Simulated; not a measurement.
How much do the gradients of ZnC2O4 depend on the method?

Cell: a computed structure from the Materials Project (it need not be an observed phase), atoms as given.

```cif
data_structure
_symmetry_space_group_name_H-M 'P 1'
_symmetry_Int_Tables_number 1
_cell_length_a 5.3844
_cell_length_b 5.3117
_cell_length_c 6.3235
_cell_angle_alpha 90.000
_cell_angle_beta 119.588
_cell_angle_gamma 90.000
_cell_volume 157.27
loop_
_atom_site_label
_atom_site_type_symbol
_atom_site_fract_x
_atom_site_fract_y
_atom_site_fract_z
_atom_site_occupancy
Zn1 Zn 0.00000 0.00000 0.00000 1
Zn2 Zn 0.00000 0.50000 0.50000 1
C3 C 0.54564 0.11238 0.09002 1
C4 C 0.45436 0.61238 0.40998 1
C5 C 0.54564 0.38762 0.59002 1
C6 C 0.45436 0.88762 0.90998 1
O7 O 0.36104 0.30086 0.63925 1
O8 O 0.63896 0.80086 0.86075 1
O9 O 0.20122 0.80458 0.82417 1
O10 O 0.63896 0.69914 0.36075 1
O11 O 0.20122 0.69542 0.32417 1
O12 O 0.79878 0.30458 0.67583 1
O13 O 0.36104 0.19914 0.13925 1
O14 O 0.79878 0.19542 0.17583 1
```

Atom numbers follow the list; atoms alike are taken as one site, whose name carries the number of the first.

First run. Level of theory: DFT, PBE, plane waves and PAW, scalar-relativistic, 420 eV cutoff, Γ-centred 7×6×6 k-points, Fermi–Dirac smearing 0.05 eV.

```
site  atom  V_zz (10²¹ V/m²)     η
  Zn     1             -8.52  0.96
   C     3              3.36  0.41
  O7     7              9.46  0.95
  O9     9              9.17  0.84
```

Second run. The same atoms and settings, except that the functional is r2SCAN and the cutoff is 500 eV.

Problem. What does the second run give?

Solution. 

```
site  atom   V_zz     η  change of V_zz
  Zn     1  -8.57  0.94           -0.05
   C     3   3.85  0.33           +0.49
  O7     7   9.93  0.97           +0.47
  O9     9   9.67  0.86           +0.50
```

The largest change of V_zz is on O9, from 9.17 to 9.67. In per cent, |V_zz| changes by +1 on Zn, +14 on C, +5 to +6 on O (all sites that start above 0.5).

For the first run: The largest force is 0.3 eV/Å, so the atoms aren't at the calculated equilibrium and relaxing them would move these values.
For the second run: At this cell the r2SCAN pressure is -6 GPa (principal stresses up to 11 GPa in size), so with r2SCAN the cell would shrink if it were relaxed. The entry's cell may itself be off. The largest force is 0.8 eV/Å, so the atoms aren't at the calculated equilibrium and relaxing them would move these values. With these PAW files V_zz is typically within 2 to 3 % of all-electron values, but misses above 10 % occur on Zn.

Cost: of two timed runs behind this (inputs of 14 atoms), the shorter needed 27 s of wall time and the longer 55 s, on one thread of AMD EPYC 9R45 (Zen 5). Launch command: `dft run input.yaml --threads 1 --pin off --max-ram 2560MiB --backend cpu --events-out ev --progress --plain --runs-dir out`. The hosts were shared, so the times are rough. The program was a development build.
